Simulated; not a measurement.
Relax this structure to zero stress and force, keeping its symmetry:

```
CELL_PARAMETERS angstrom
5.43939 -1.68770 0.00000
5.43939 1.68770 0.00000
-2.19295 0.00000 4.38128
ATOMIC_POSITIONS crystal
Li 0.36670 0.36670 0.61646
Li 0.63330 0.63330 0.38354
Mg 0.11540 0.11540 0.86455
Mg 0.88460 0.88460 0.13545
```

Level of theory: DFT r2SCAN, scalar-relativistic, plane waves, PAW.

Plane waves to 500 eV, a k mesh through Γ of 14×14×10 on the computed 4-atom cell and Gaussian smearing (0.10 eV); no spin polarisation.

Task: What does it relax to?

Result: The volume increases by 0.29 Å³/atom to 20.40 Å³/atom, and the energy falls by 0.7 meV/atom. Final structure:
```
Li Mg
1.0
     5.44510   -1.71853   -0.01112
     5.44510    1.71853   -0.01112
    -2.20421    0.00000    4.36437
Li Mg
2 2
Direct
  0.36631 0.36631 0.61564
  0.63369 0.63369 0.38436
  0.11611 0.11611 0.86658
  0.88389 0.88389 0.13342
```

Cost: 1 run of about 7.2 core-minutes, on Arm Neoverse V1 (shared hosts).